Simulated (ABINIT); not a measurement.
SmS:

```
CELL_PARAMETERS angstrom
0.00000 2.94000 2.94000
2.94000 0.00000 2.94000
2.94000 2.94000 0.00000
ATOMIC_POSITIONS crystal
Sm 0.50000 0.50000 0.50000
S 0.00000 0.00000 0.00000
```

| Property | Result |
| --- | --- |
| Program | ABINIT 10.8.3 (patched build) |
| Task | relaxation of cell and atoms |
| Functional | LDA |
| Potentials or basis | JTH PAW LDA v2.0 |
| Cutoff | 544 eV |
| k mesh | 6 × 6 × 6 |
| Occupations | fermi-dirac, width 0.05 eV |
| Spin | collinear spin, ferromagnetic start |
| Starting moments | [5.0, 0.0] μB |

At the start: pressure -7.5 GPa; volume 25.41 Å³/atom.

**Question.** Where does the relaxation end?

**Answer.** Over 6 steps the energy falls by 86.4 meV/atom and the volume is 22.16 Å³/atom (-12.8 %); space group Fm-3m (No. 225, to 0.05 Å); moment 5.77 μB per cell.

Step by step:
```tsv
step	energy change (eV)	largest force (eV/Å)	pressure (GPa)	volume (Å³)
1	0.0000	0.0000	-7.55	50.82
2	-0.0514	0.0000	-6.58	49.66
3	-0.1672	0.0000	1.80	43.31
4	-0.1726	0.0000	-0.30	44.49
5	-0.1727	0.0000	-0.01	44.32
6	-0.1727	0.0000	0.00	44.31
```

Final structure:
```
Sm S
1.0
     0.00000    2.80865    2.80865
     2.80865    0.00000    2.80865
     2.80865    2.80865    0.00000
Sm S
1 1
Direct
  0.50000 0.50000 0.50000
  0.00000 0.00000 0.00000
```

Caveat: the magnetic or orbital state may not be the lowest; the volume moved by -13 % from the deposited cell, more than functionals usually miss; without U or exact exchange the f levels are misplaced, which can close gaps and shift moments and volumes.

Run time: a run of the LDA cell relaxation behind this (2 atoms in its input) needed 82 s (wall time) on 4 MPI ranks of Intel Xeon 6975P-C (Granite Rapids). Command: `mpirun --bind-to none -np 4 abinit run.abi > log 2>&1`. The host was shared with other jobs.
